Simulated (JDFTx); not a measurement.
**Na: equation of state with LDA**

Na:

```
Na
1.0
    -2.14100    2.14100    2.14100
     2.14100   -2.14100    2.14100
     2.14100    2.14100   -2.14100
Na
1
Direct
  0.00000 0.00000 0.00000
```

```yaml
Program: JDFTx 1.7.0 (patched build)
Task: equation of state
Functional: LDA
Potentials_or_basis: PseudoDojo-SR-LDA-0.4.1-standard
Cutoff: 1197 eV
Density_cutoff: 4789 eV
k_mesh: 9 × 9 × 9
Occupations: fermi-dirac, width 0.05 eV
Spin: no spin polarisation
```

* Equilibrium volume: 33.25 Å³/atom (rough: see the caveat)
* Bulk modulus: 9.1 GPa (rough)

Energy against volume, from the lowest point:
```csv
volume (Å³/atom),energy (meV/atom)
36.901,0.00
37.686,4.16
38.471,8.88
39.256,14.12
40.041,19.81
40.827,25.92
41.612,32.39
```

Caveat: the minimum lies near or beyond the end of the volumes run.
